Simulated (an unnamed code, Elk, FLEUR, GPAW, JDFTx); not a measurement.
## Equation of state of Bi under PBEsol

```
CELL_PARAMETERS angstrom
-1.98143 1.98143 1.98143
1.98143 -1.98143 1.98143
1.98143 1.98143 -1.98143
ATOMIC_POSITIONS crystal
Bi 0.00000 0.00000 0.00000
```

This isn't the form of Bi at room conditions, which is rhombohedral.

The cell was scaled at fixed shape and fractions and run with FLEUR, all-electron, FLAPW; PBEsol, k mesh 9 × 9 × 9 on the cell of 1 atom, fermi-dirac occupations of 0.05 eV, no spin polarisation, no spin-orbit coupling. Energies are those that the program minimises, any entropy of the smearing included. For a metal such a mesh isn't converged to the digits shown.

| V (Å³/atom) | energy over the lowest row (meV/atom) |
| --- | --- |
| 29.2499 | 4.16 |
| 29.8722 | 0.00 |
| 30.4946 | ? |
| 31.1169 | 6.10 |
| 31.7393 | 15.45 |
| 32.3616 | 28.37 |
| 32.9839 | 44.34 |

Question: Fit the third-order Birch-Murnaghan form, give V0, B0 and B′, and predict the energy left open.

Answer: With y = (V0/V)^(2/3), E = E0 + (9 V0 B0/16) [(y - 1)³ B′ + (y - 1)² (6 - 4y)]. Least squares through the rows shown give V0 = 30.0716 Å³/atom, E0 = -0.28 meV, B0 = 60.36 GPa (1 eV/Å³ = 160.218 GPa) and B′ = 4.65, with a largest miss of 0.04 meV. At V = 30.4946 the form with these constants gives 0.81 meV; the run gave 0.80 meV an atom. Other set-ups at this level, from all their volumes (Å³/atom, GPa): Elk, all-electron APW+lo, large basis: V0 30.083, B0 60.42; GPAW, PAW data sets generated for this functional: V0 29.980, B0 59.69; JDFTx, PseudoDojo-SR-PBEsol-0.4.1-standard: V0 30.080, B0 60.58; the unnamed code, all-electron LAPW, scalar-relativistic: V0 30.045, B0 60.32.

Wall-clock times, where recorded: PBEsol equation of state in the unnamed code, 28 s on one thread of Arm Neoverse V2. The hosts were shared with other jobs. The unnamed code was a development build.
